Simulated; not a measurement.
# CuO (Tenorite): relaxation of cell and atoms with PBEsol

CuO (Tenorite):

```
Cu O
1.0
     2.34465   -1.71340    0.00000
     2.34465    1.71340    0.00000
    -0.86055    0.00000    5.05944
Cu O
2 2
Direct
  0.49680 0.00320 0.50000
  0.00320 0.49680 0.00000
  0.40560 0.57140 0.75370
  0.57140 0.40560 0.25370
```

```yaml
Program: an electronic-structure code
Task: relaxation of cell and atoms
Functional: PBEsol
Potentials_or_basis: built-in PAW
Cutoff: "420 eV (not typed: the program's choice for these potentials)"
k_mesh: 10 × 10 × 5
Occupations: fermi-dirac, width 0.05 eV
Spin: no spin polarisation
```

```json
{"Relaxed volume": "10.67 Å³/atom", "Relaxed cell": "a = 2.895 Å, b = 2.895 Å, c = 5.090 Å, α = 90.01°, β = 90.01°, γ = 89.73°", "Space group after relaxing (to 0.05 Å)": "P4_2/mmc (No. 131)", "Energy gained by relaxing": "49.0 meV/atom", "Ionic steps": "20", "Pressure after relaxing": "0.0 GPa", "Band gap on the k mesh": "none (metal or under the smearing width)"}
```

The path:
```tsv
step	energy change (eV)	largest force (eV/Å)	volume (Å³)
1	0.0000	0.7569	40.65
2	-0.0414	0.6039	40.72
3	-0.1162	0.1298	41.29
4	-0.1311	0.0150	41.23
5	-0.1342	0.0043	41.61
6	-0.1346	0.0028	41.82
7	-0.1346	0.0002	41.81
8	-0.1639	0.0018	41.81
9	-0.1765	0.0337	42.14
10	-0.1791	0.0431	42.44
11	-0.1798	0.0011	42.48
12	-0.1903	0.0017	42.48
13	-0.1929	0.0008	42.60
14	-0.1931	0.0029	42.63
15	-0.1951	0.0029	42.63
16	-0.1955	0.0092	42.65
17	-0.1955	0.0003	42.66
18	-0.1958	0.0004	42.66
19	-0.1959	0.0001	42.66
20	-0.1958	0.0001	42.66
```

Final structure:
```yaml
crystal:
  lattice:
    - [2.04571, -2.04236, 0.16163]
    - [2.04571, 2.04236, 0.16163]
    - [-0.40206, 0.00000, 5.07377]
  atoms:
    - { symbol: Cu, position: [0.49425, 0.99425, 0.50185] }
    - { symbol: Cu, position: [0.99425, 0.49425, 0.00185] }
    - { symbol: O, position: [0.49419, 0.49431, 0.75185] }
    - { symbol: O, position: [0.49431, 0.49419, 0.25185] }
```

Levels at points of the mesh, in eV from the Fermi level:
```
             k point  band 21  band 22  band 23  band 24  band 25  band 26  band 27  band 28  band 29  band 30
  (0.00, 0.00, 0.00)    -2.48    -2.46    -2.36    -1.98     0.72     0.73     1.44     5.98     7.40    13.23
 (0.00, -0.50, 0.00)    -2.34    -1.96    -1.61    -1.55     0.25     0.49     3.48     5.93     6.51    10.93
(-0.50, -0.50, 0.00)    -2.42    -2.42    -1.61    -1.21    -1.21     1.19     1.84     7.10     9.89     9.98
```

Run time: 3.7 min on 2 threads of Arm Neoverse V1 (shared host), peak memory 0.42 GiB.

Caveat: the plane-wave basis is chosen anew once the cell has moved, so the energies of steps on either side of that aren't comparable; the pressure holds a Pulay correction of +0.7 GPa for the finite cutoff; the run has no spin polarisation; semilocal functionals often make such compounds metallic where correlation or magnetic order opens a gap, which also shifts bond lengths; the PAW data sets come from PBE, with cores solved anew for the run's functional, which leaves a small shift of forces and pressure. Zero-point motion and thermal expansion aren't in these numbers.
